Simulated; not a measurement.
The system is AlGaAs2.

```
As Ga Al
1.0
     2.00566    1.15797    6.54588
    -2.00566    1.15797    6.54588
     0.00000   -2.31594    6.54588
As Ga Al
2 1 1
Direct
  0.37473 0.37473 0.37473
  0.87516 0.87516 0.87516
  0.49987 0.49987 0.49987
  0.00024 0.00024 0.00024
```

The cell comes from a database or a generator and needn't be the stable form of this composition.

```yaml
Program: an electronic-structure code
Task: relaxation of cell and atoms
Functional: PBEsol
Dispersion: D4
Potentials_or_basis: built-in PAW
Cutoff: "420 eV (not typed: the program's choice for these potentials)"
k_mesh: 8 × 8 × 8
Occupations: fermi-dirac, width 0.05 eV
Spin: no spin polarisation
```

At the start: volume 22.80 Å³/atom.

**Question.** Where does the relaxation end?

**Answer.** It ends after 4 steps and the volume is 22.31 Å³/atom (-2.2 %); space group R3m (No. 160, to 0.05 Å).

The path:
```csv
step,energy change (eV),largest force (eV/Å),volume (Å³)
1,0.0000,0.0390,91.22
2,-0.0099,0.0026,89.47
3,-0.0100,0.0026,89.25
4,-0.0097,0.0026,89.25
```

Final structure:
```
As Ga Al
1.0
     1.99094    1.14947    6.50006
    -1.99094    1.14947    6.50006
     0.00000   -2.29894    6.50006
As Ga Al
2 1 1
Direct
  0.37488 0.37488 0.37488
  0.87501 0.87501 0.87501
  0.49986 0.49986 0.49986
  0.00025 0.00025 0.00025
```

Caveat: the plane-wave basis is chosen anew once the cell has moved, so the energies of steps on either side of that aren't comparable; the PAW data sets come from PBE, with cores solved anew for the run's functional, which leaves a small shift of forces and pressure.

The PBEsol+D4 cell relaxation behind this (4 atoms in its input) took 18 s of wall time on 2 threads of Intel Xeon 6975P-C (Granite Rapids), with a peak memory of 0.5 GiB. Command: `dft run input.yaml --threads 2 --pin off --max-ram 5632MiB --backend cpu --events-out ev --progress --plain --runs-dir out`. The host was shared, so the time is rough. The program was a development build.
